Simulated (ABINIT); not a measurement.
# SrNbO3 (Pm-3m) in ABINIT: reference runs

Reference runs on SrNbO3: the cell as given.

Program: ABINIT 10.8.3 (patched build). These are calculated values, not measurements. Logs are shortened: lines on timing, memory, paths and dates and some standing lists are left out, and cuts for length are marked. The log counts tension as positive stress, the text compression.

**1. The crystal as given**

It takes space group Pm-3m (No. 221, cubic). The conventional cell has a = 4.070 Å, b = 4.070 Å, c = 4.070 Å, α = 90.00°, β = 90.00°, γ = 90.00°. Nb (site symmetry m-3m) has 6 O at 2.03 Å as nearest neighbours. Sr (site symmetry m-3m) is surrounded by 12 O at 2.88 Å. O (site symmetry 4/mmm) has 2 Nb at 2.03 Å as nearest neighbours.

The cell comes from a database or a generator and needn't be the stable form of this composition.

**2. Single point, PBEsol**

run.abi reads:

```
# Pseudopotentials
pp_dirpath "./"
pseudos "Nb.upf, Sr.upf, O.upf"

# Structure
acell 7.6905990524 7.6905990524 7.6905990524
rprim
     1.0000000000     0.0000000000     0.0000000000
     0.0000000000     1.0000000000     0.0000000000
     0.0000000000     0.0000000000     1.0000000000
ntypat 3
znucl 41 38 8
natom 5
typat 1 2 3 3 3
xred
     0.0000000000     0.0000000000     0.0000000000
     0.5000000000     0.5000000000     0.5000000000
     0.5000000000     0.0000000000     0.0000000000
     0.0000000000     0.0000000000     0.5000000000
     0.0000000000     0.5000000000     0.0000000000

# Plane-wave basis
ecut 42.0

# k points
kptopt 1
ngkpt 7 7 7
nshiftk 1
shiftk 0.0 0.0 0.0

# Exchange and correlation
ixc -116133

# Bands and occupations
nband 25
occopt 3
tsmear 0.00183747

# SCF cycle
nstep 100
tolvrs 1.0e-10

# Output
iomode 3
prtwf 0
prtden 0
prteig 0
prtebands 0
```

Potentials or basis: PseudoDojo NC SR PBEsol v0.4.1 standard.

Started as:

```sh
$ abinit run.abi > log 2>&1
```

run.abo:

```text
.Version 10.8.3 of ABINIT
 Symmetries : space group Pm -3 m (#221); Bravais cP (primitive cubic)
================================================================================
 Values of the parameters that define the memory need of the present run
     intxc =       0    ionmov =       0      iscf =       7    lmnmax =       6
     lnmax =       6     mgfft =      48  mpssoang =       3    mqgrid =    3001
     natom =       5  nloc_mem =       1    nspden =       1   nspinor =       1
    nsppol =       1      nsym =      48    n1xccc =    2501    ntypat =       3
    occopt =       3   xclevel =       2
       mpw =        5936          nfft =      110592          nkpt =          20
================================================================================
================================================================================

--------------------------------------------------------------------------------
------------- Echo of variables that govern the present computation ------------
--------------------------------------------------------------------------------
 -outvars: echo values of preprocessed input variables --------
            acell      7.6905990524E+00  7.6905990524E+00  7.6905990524E+00 Bohr
              amu      9.29063800E+01  8.76200000E+01  1.59994000E+01
             ecut      4.20000000E+01 Hartree
              ixc     -116133
         kptrlatt        7    0    0      0    7    0      0    0    7
          kptrlen      5.38341934E+01
            natom           5
            nband          25
            ngfft          48      48      48
             nkpt          20
            nstep         100
             nsym          48
           ntypat           3
           occopt           3
           prtden           0
        prtebands           0
           prteig           0
            prtwf           0
          spgroup         221
           tolvrs      1.00000000E-10
           tsmear      1.83747000E-03 Hartree
            typat      1  2  3  3  3
           xangst      0.0000000000E+00  0.0000000000E+00  0.0000000000E+00
                       2.0348448770E+00  2.0348448770E+00  2.0348448770E+00
                       2.0348448770E+00  0.0000000000E+00  0.0000000000E+00
                       0.0000000000E+00  0.0000000000E+00  2.0348448770E+00
                       0.0000000000E+00  2.0348448770E+00  0.0000000000E+00
            xcart      0.0000000000E+00  0.0000000000E+00  0.0000000000E+00
                       3.8452995262E+00  3.8452995262E+00  3.8452995262E+00
                       3.8452995262E+00  0.0000000000E+00  0.0000000000E+00
                       0.0000000000E+00  0.0000000000E+00  3.8452995262E+00
                       0.0000000000E+00  3.8452995262E+00  0.0000000000E+00
             xred      0.0000000000E+00  0.0000000000E+00  0.0000000000E+00
                       5.0000000000E-01  5.0000000000E-01  5.0000000000E-01
                       5.0000000000E-01  0.0000000000E+00  0.0000000000E+00
                       0.0000000000E+00  0.0000000000E+00  5.0000000000E-01
                       0.0000000000E+00  5.0000000000E-01  0.0000000000E+00
            znucl       41.00000   38.00000    8.00000

================================================================================

 chkinp: Checking input parameters for consistency.

================================================================================
== DATASET  1 ==================================================================

--- !DatasetInfo
iteration_state: {dtset: 1, }
dimensions: {natom: 5, nkpt: 20, mband: 25, nsppol: 1, nspinor: 1, nspden: 1, mpw: 5936, }
cutoff_energies: {ecut:  42.0, pawecutdg:  -1.0, }
electrons: {nelect:   4.10000000E+01, charge:   0.00000000E+00, occopt:   3.00000000E+00, tsmear:   1.83747000E-03, }
meta: {optdriver: 0, ionmov: 0, optcell: 0, iscf: 7, paral_kgb: 0, }
...

 Real(R)+Recip(G) space primitive vectors, cartesian coordinates (Bohr,Bohr^-1):
 R(1)=  7.6905991  0.0000000  0.0000000  G(1)=  0.1300289  0.0000000  0.0000000
 R(2)=  0.0000000  7.6905991  0.0000000  G(2)=  0.0000000  0.1300289  0.0000000
 R(3)=  0.0000000  0.0000000  7.6905991  G(3)=  0.0000000  0.0000000  0.1300289
 Unit cell volume ucvol=  4.5486289E+02 bohr^3
 Angles (23,13,12)=  9.00000000E+01  9.00000000E+01  9.00000000E+01 degrees

 getcut: wavevector=  0.0000  0.0000  0.0000  ngfft=  48  48  48
         ecut(hartree)=     42.000   => boxcut(ratio)=   2.13940

--- Pseudopotential description ------------------------------------------------
- pspini: atom type   1  psp file is ./Nb.upf
12 -116133 2 -1 1660                          pspcod,pspxc,lmax,lloc,mmax
     nproj     2     2     2

[... 62 lines left out ...]
- [  5.0000E-01,   5.0000E-01,   5.0000E-01, Sr]
- [  5.0000E-01,   0.0000E+00,   0.0000E+00,  O]
- [  0.0000E+00,   0.0000E+00,   5.0000E-01,  O]
- [  0.0000E+00,   5.0000E-01,   0.0000E+00,  O]
cartesian_forces: # hartree/bohr
- [ -0.00000000E+00,  -0.00000000E+00,  -0.00000000E+00, ]
- [ -0.00000000E+00,  -0.00000000E+00,  -0.00000000E+00, ]
- [ -0.00000000E+00,  -0.00000000E+00,  -0.00000000E+00, ]
- [ -0.00000000E+00,  -0.00000000E+00,  -0.00000000E+00, ]
- [ -0.00000000E+00,  -0.00000000E+00,  -0.00000000E+00, ]
force_length_stats: {min:   0.00000000E+00, max:   0.00000000E+00, mean:   0.00000000E+00, }
...

 Integrated electronic density in atomic spheres:
 ------------------------------------------------
 Atom  Sphere_radius  Integrated_density
    1        2.00000          9.35780036
    2        2.00000          6.73518389
    3        2.00000          6.25505147
    4        2.00000          6.25505147
    5        2.00000          6.25505147
================================================================================

 ----iterations are completed or convergence reached----

 Mean square residual over all n,k,spin=   26.110E-07; max=  25.714E-05
 reduced coordinates (array xred) for    5 atoms
       0.000000000000      0.000000000000      0.000000000000
       0.500000000000      0.500000000000      0.500000000000
       0.500000000000      0.000000000000      0.000000000000
       0.000000000000      0.000000000000      0.500000000000
       0.000000000000      0.500000000000      0.000000000000
 rms dE/dt=  0.0000E+00; max dE/dt=  0.0000E+00; dE/dt below (all hartree)
    1       0.000000000000      0.000000000000      0.000000000000
    2       0.000000000000      0.000000000000      0.000000000000
    3       0.000000000000      0.000000000000      0.000000000000
    4       0.000000000000      0.000000000000      0.000000000000
    5       0.000000000000      0.000000000000      0.000000000000

 cartesian coordinates (angstrom) at end:
    1      0.00000000000000     0.00000000000000     0.00000000000000
    2      2.03484487698068     2.03484487698068     2.03484487698068
    3      2.03484487698068     0.00000000000000     0.00000000000000
    4      0.00000000000000     0.00000000000000     2.03484487698068
    5      0.00000000000000     2.03484487698068     0.00000000000000

 cartesian forces (hartree/bohr) at end:
    1     -0.00000000000000    -0.00000000000000    -0.00000000000000
    2     -0.00000000000000    -0.00000000000000    -0.00000000000000
    3     -0.00000000000000    -0.00000000000000    -0.00000000000000
    4     -0.00000000000000    -0.00000000000000    -0.00000000000000
    5     -0.00000000000000    -0.00000000000000    -0.00000000000000
 frms,max,avg= 0.0000000E+00 0.0000000E+00   0.000E+00  0.000E+00  0.000E+00 h/b

 cartesian forces (eV/Angstrom) at end:
    1     -0.00000000000000    -0.00000000000000    -0.00000000000000
    2     -0.00000000000000    -0.00000000000000    -0.00000000000000
    3     -0.00000000000000    -0.00000000000000    -0.00000000000000
    4     -0.00000000000000    -0.00000000000000    -0.00000000000000
    5     -0.00000000000000    -0.00000000000000    -0.00000000000000
 frms,max,avg= 0.0000000E+00 0.0000000E+00   0.000E+00  0.000E+00  0.000E+00 e/A
 length scales=  7.690599052400  7.690599052400  7.690599052400 bohr
              =  4.069689753961  4.069689753961  4.069689753961 angstroms
 Fermi (or HOMO) energy (hartree) =   0.37403   Average Vxc (hartree)=  -0.42014
 Eigenvalues (hartree) for nkpt=  20  k points:
 kpt#   1, nband= 25, wtk=  0.00292, kpt=  0.0000  0.0000  0.0000 (reduced coord)
  -1.70253   -0.95837   -0.82830   -0.82830   -0.82830   -0.36883   -0.34885   -0.34885
  -0.29623   -0.29623   -0.29623    0.16908    0.16908    0.16908    0.20880    0.20880
   0.20880    0.23185    0.23185    0.23185    0.33419    0.33419    0.33419    0.43284
   0.44124
      occupation numbers for kpt#   1
   2.00000    2.00000    2.00000    2.00000    2.00000    2.00000    2.00000    2.00000
   2.00000    2.00000    2.00000    2.00000    2.00000    2.00000    2.00000    2.00000
   2.00000    2.00000    2.00000    2.00000    2.00000    2.00000    2.00000    0.00000
   0.00000
 prteigrs : prtvol=0 or 1, do not print more k-points.

--- !EnergyTerms
iteration_state     : {dtset: 1, }
comment             : Components of total free energy in Hartree
kinetic             :  6.01659491163282E+01
hartree             :  2.81209839833747E+01
xc                  : -3.37025325376834E+01
Ewald energy        : -1.07832511586683E+02
psp_core            :  4.22015866942668E+00
local_psp           : -1.02416378525928E+02
non_local_psp       :  5.24523839742662E+00
internal            : -1.46199092483738E+02
'-kT*entropy'       : -3.33137114098179E-04
total_energy        : -1.46199425620852E+02
total_energy_eV     : -3.97828903950957E+03
band_energy         : -1.07757030742123E+01
...

 Cartesian components of stress tensor (hartree/bohr^3)
  sigma(1 1)=  2.38787268E-04  sigma(3 2)=  0.00000000E+00
  sigma(2 2)=  2.38787268E-04  sigma(3 1)=  0.00000000E+00
  sigma(3 3)=  2.38787268E-04  sigma(2 1)=  0.00000000E+00

-Cartesian components of stress tensor (GPa)         [Pressure= -7.0254E+00 GPa]
- sigma(1 1)=  7.02536397E+00  sigma(3 2)=  0.00000000E+00
- sigma(2 2)=  7.02536397E+00  sigma(3 1)=  0.00000000E+00
- sigma(3 3)=  7.02536397E+00  sigma(2 1)=  0.00000000E+00

== END DATASET(S) ==============================================================
================================================================================

 -outvars: echo values of variables after computation  --------
            acell      7.6905990524E+00  7.6905990524E+00  7.6905990524E+00 Bohr
           etotal     -1.4619942562E+02
            fcart     -0.0000000000E+00 -0.0000000000E+00 -0.0000000000E+00
                      -0.0000000000E+00 -0.0000000000E+00 -0.0000000000E+00
                      -0.0000000000E+00 -0.0000000000E+00 -0.0000000000E+00
                      -0.0000000000E+00 -0.0000000000E+00 -0.0000000000E+00
                      -0.0000000000E+00 -0.0000000000E+00 -0.0000000000E+00
           strten      2.3878726800E-04  2.3878726800E-04  2.3878726800E-04
                       0.0000000000E+00  0.0000000000E+00  0.0000000000E+00
           xangst      0.0000000000E+00  0.0000000000E+00  0.0000000000E+00
                       2.0348448770E+00  2.0348448770E+00  2.0348448770E+00
                       2.0348448770E+00  0.0000000000E+00  0.0000000000E+00
                       0.0000000000E+00  0.0000000000E+00  2.0348448770E+00
                       0.0000000000E+00  2.0348448770E+00  0.0000000000E+00
             xred      0.0000000000E+00  0.0000000000E+00  0.0000000000E+00
                       5.0000000000E-01  5.0000000000E-01  5.0000000000E-01
                       5.0000000000E-01  0.0000000000E+00  0.0000000000E+00
                       0.0000000000E+00  0.0000000000E+00  5.0000000000E-01
                       0.0000000000E+00  5.0000000000E-01  0.0000000000E+00
 Calculation completed.
```

It took 3.4 min on 1 thread of Arm Neoverse N1, shared host; peak memory 0.13 GiB.

Results:

| Item | Value |
| --- | --- |
| Free energy | -3978.2890 eV |
| Pressure | -7.0 GPa |
| Band gap on the k mesh | none (metal or under the smearing width) |
| Valence electrons inside the program's atomic spheres | Nb 9.36; Sr 6.74; O 6.26 |

Caveat: an odd number of electrons without spin polarisation forces a metal; a magnetic or distorted state may lie lower.

**3. Single point, PBEsol**

run.abi reads:

```
# Pseudopotentials
pp_dirpath "./"
pseudos "Nb.upf, Sr.upf, O.upf"

# Structure
acell 3*1.0 Angstrom
rprim
     4.0696897567     0.0000000000     0.0000000000
     0.0000000000     4.0696897567     0.0000000000
     0.0000000000     0.0000000000     4.0696897567
ntypat 3
znucl 41 38 8
natom 5
typat 1 2 3 3 3
xcart
     0.0000000000     0.0000000000     0.0000000000
     2.0348448784     2.0348448784     2.0348448784
     2.0348448784     0.0000000000     0.0000000000
     0.0000000000     0.0000000000     2.0348448784
     0.0000000000     2.0348448784     0.0000000000 Angstrom

# Plane-wave basis
ecut 42.0

# k points
kptopt 1
ngkpt 7 7 7
nshiftk 1
shiftk 0.0 0.0 0.0

# Exchange and correlation
ixc -116133

# Bands and occupations
nband 25
occopt 3
tsmear 0.05 eV

# SCF cycle
nstep 100
tolvrs 1.0e-10

# Output
iomode 3
prtwf 0
prtden 0
prteig 0
prtebands 0
```

Potentials or basis: PseudoDojo NC SR PBEsol v0.4.1 standard.

Started as:

```sh
$ abinit run.abi > log 2>&1
```

run.abo:

```text
.Version 10.8.3 of ABINIT
 Symmetries : space group Pm -3 m (#221); Bravais cP (primitive cubic)
================================================================================
 Values of the parameters that define the memory need of the present run
     intxc =       0    ionmov =       0      iscf =       7    lmnmax =       6
     lnmax =       6     mgfft =      48  mpssoang =       3    mqgrid =    3001
     natom =       5  nloc_mem =       1    nspden =       1   nspinor =       1
    nsppol =       1      nsym =      48    n1xccc =    2501    ntypat =       3
    occopt =       3   xclevel =       2
       mpw =        5936          nfft =      110592          nkpt =          20
================================================================================
================================================================================

--------------------------------------------------------------------------------
------------- Echo of variables that govern the present computation ------------
--------------------------------------------------------------------------------
 -outvars: echo values of preprocessed input variables --------
            acell      1.8897261259E+00  1.8897261259E+00  1.8897261259E+00 Bohr
              amu      9.29063800E+01  8.76200000E+01  1.59994000E+01
             ecut      4.20000000E+01 Hartree
              ixc     -116133
         kptrlatt        7    0    0      0    7    0      0    0    7
          kptrlen      5.38341934E+01
            natom           5
            nband          25
            ngfft          48      48      48
             nkpt          20
            nstep         100
             nsym          48
           ntypat           3
           occopt           3
           prtden           0
        prtebands           0
           prteig           0
            prtwf           0
            rprim      4.0696897567E+00  0.0000000000E+00  0.0000000000E+00
                       0.0000000000E+00  4.0696897567E+00  0.0000000000E+00
                       0.0000000000E+00  0.0000000000E+00  4.0696897567E+00
          spgroup         221
           tolvrs      1.00000000E-10
           tsmear      1.83746611E-03 Hartree
            typat      1  2  3  3  3
[... 171 lines left out ...]
              =  1.000000000000  1.000000000000  1.000000000000 angstroms
 Fermi (or HOMO) energy (hartree) =   0.37403   Average Vxc (hartree)=  -0.42014
 Eigenvalues (hartree) for nkpt=  20  k points:
 kpt#   1, nband= 25, wtk=  0.00292, kpt=  0.0000  0.0000  0.0000 (reduced coord)
  -1.70253   -0.95837   -0.82830   -0.82830   -0.82830   -0.36883   -0.34885   -0.34885
  -0.29623   -0.29623   -0.29623    0.16908    0.16908    0.16908    0.20880    0.20880
   0.20880    0.23185    0.23185    0.23185    0.33419    0.33419    0.33419    0.43284
   0.44124
      occupation numbers for kpt#   1
   2.00000    2.00000    2.00000    2.00000    2.00000    2.00000    2.00000    2.00000
   2.00000    2.00000    2.00000    2.00000    2.00000    2.00000    2.00000    2.00000
   2.00000    2.00000    2.00000    2.00000    2.00000    2.00000    2.00000    0.00000
   0.00000
 prteigrs : prtvol=0 or 1, do not print more k-points.

--- !EnergyTerms
iteration_state     : {dtset: 1, }
comment             : Components of total free energy in Hartree
kinetic             :  6.01659491022033E+01
hartree             :  2.81209840084813E+01
xc                  : -3.37025325336211E+01
Ewald energy        : -1.07832511514118E+02
psp_core            :  4.22015866090700E+00
local_psp           : -1.02416378606716E+02
non_local_psp       :  5.24523839900172E+00
internal            : -1.46199092483862E+02
'-kT*entropy'       : -3.33136063911820E-04
total_energy        : -1.46199425619926E+02
total_energy_eV     : -3.97828903948437E+03
band_energy         : -1.07757031120135E+01
...

 Cartesian components of stress tensor (hartree/bohr^3)
  sigma(1 1)=  2.38787281E-04  sigma(3 2)=  0.00000000E+00
  sigma(2 2)=  2.38787281E-04  sigma(3 1)=  0.00000000E+00
  sigma(3 3)=  2.38787281E-04  sigma(2 1)=  0.00000000E+00

-Cartesian components of stress tensor (GPa)         [Pressure= -7.0254E+00 GPa]
- sigma(1 1)=  7.02536436E+00  sigma(3 2)=  0.00000000E+00
- sigma(2 2)=  7.02536436E+00  sigma(3 1)=  0.00000000E+00
- sigma(3 3)=  7.02536436E+00  sigma(2 1)=  0.00000000E+00

== END DATASET(S) ==============================================================
================================================================================

 -outvars: echo values of variables after computation  --------
            acell      1.8897261259E+00  1.8897261259E+00  1.8897261259E+00 Bohr
           etotal     -1.4619942562E+02
            fcart     -0.0000000000E+00 -0.0000000000E+00 -0.0000000000E+00
                      -0.0000000000E+00 -0.0000000000E+00 -0.0000000000E+00
                      -0.0000000000E+00 -0.0000000000E+00 -0.0000000000E+00
                      -0.0000000000E+00 -0.0000000000E+00 -0.0000000000E+00
                      -0.0000000000E+00 -0.0000000000E+00 -0.0000000000E+00
            rprim      4.0696897567E+00  0.0000000000E+00  0.0000000000E+00
                       0.0000000000E+00  4.0696897567E+00  0.0000000000E+00
                       0.0000000000E+00  0.0000000000E+00  4.0696897567E+00
           strten      2.3878728098E-04  2.3878728098E-04  2.3878728098E-04
                       0.0000000000E+00  0.0000000000E+00  0.0000000000E+00
           xangst      0.0000000000E+00  0.0000000000E+00  0.0000000000E+00
                       2.0348448783E+00  2.0348448783E+00  2.0348448783E+00
                       2.0348448783E+00  0.0000000000E+00  0.0000000000E+00
                       0.0000000000E+00  0.0000000000E+00  2.0348448783E+00
                       0.0000000000E+00  2.0348448783E+00  0.0000000000E+00
             xred      0.0000000000E+00  0.0000000000E+00  0.0000000000E+00
                       5.0000000000E-01  5.0000000000E-01  5.0000000000E-01
                       5.0000000000E-01  0.0000000000E+00  0.0000000000E+00
                       0.0000000000E+00  0.0000000000E+00  5.0000000000E-01
                       0.0000000000E+00  5.0000000000E-01  0.0000000000E+00
 Calculation completed.
```

Wall time 95 s (1 thread of Intel Xeon 6975P-C (Granite Rapids), shared host); peak memory 0.13 GiB.

What came out:

| Quantity | Value |
| --- | --- |
| Free energy | -3978.2890 eV |
| Pressure | -7.0 GPa |
| Band gap on the k mesh | none (metal or under the smearing width) |
| Valence electrons inside the program's atomic spheres | Nb 9.36; Sr 6.74; O 6.26 |

Levels at points of the mesh, in eV from the Fermi level:
| k point | band 16 | band 17 | band 18 | band 19 | band 20 | band 21 | band 22 | band 23 | band 24 | band 25 |
| --- | --- | --- | --- | --- | --- | --- | --- | --- | --- | --- |
| (0.00, 0.00, 0.00) | -4.50 | -4.50 | -3.87 | -3.87 | -3.87 | -1.08 | -1.08 | -1.08 | 1.60 | 1.83 |

Caveat: an odd number of electrons without spin polarisation forces a metal; a magnetic or distorted state may lie lower.
